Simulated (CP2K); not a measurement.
# AlAs under changes of volume

One of the cells (18.577 Å³/atom); the others are scaled copies at fixed shape and fractional positions:

```xyz
2
Lattice="3.7455 0.0000 0.0000 1.8727 3.2437 0.0000 1.8727 1.0812 3.0582" Properties=species:S:1:pos:R:3 pbc="T T T"
As    0.0000    0.0000    0.0000
Al    3.7455    2.1625    1.5291
```

Measurements of this composition are mostly on another form, of space group No. 216.

- Program: CP2K 2026.2
- Functional: PBE
- Potentials or basis: POTENTIAL_UZH As GTH-PBE-q5, Al GTH-PBE-q3; TZVP-MOLOPT-PBE-GTH basis
- Density cutoff: 6123 eV
- k mesh: 9 × 9 × 9
- Occupations: fermi-dirac, width 0.05 eV
- Spin: no spin polarisation

```csv
volume (Å³/atom),energy over the lowest point (meV/atom),pressure (GPa)
17.462,22.89,6.5
17.834,10.59,4.3
18.206,3.13,2.3
18.577,0.00,0.6
18.949,?,?
19.320,4.93,-2.4
19.692,12.17,-3.7
```

Question: What does the run at 18.949 Å³/atom give?

Answer: Energy over the lowest point 0.74 meV/atom; pressure -1.0 GPa.

Worked out: A Birch-Murnaghan fit of order 3 (a polynomial in V^(-2/3)) to the other rows has its minimum at 18.69 Å³/atom with B0 = V·E''(V) = 81 GPa and B' = 4.7. It gives 0.75 meV/atom at 18.949 Å³/atom, against the run's 0.74, and -dE/dV = -1.1 GPa, against -1.0.

Energies are extrapolated to zero smearing.

Caveats: the basis of atomic orbitals isn't converged, which shifts pressures, moduli and gaps.

Timing: 7 timed runs behind this (PBE single point; inputs of 2 atoms) took 58 s to 1.9 min of wall time each (median 83 s), on one thread of Intel Xeon Platinum 8259CL (Skylake/Cascade Lake). Launch command: `OMP_NUM_THREADS=1 cp2k.psmp -i alas_eos.inp -o alas_eos.out`. The hosts were shared, so the times are rough.
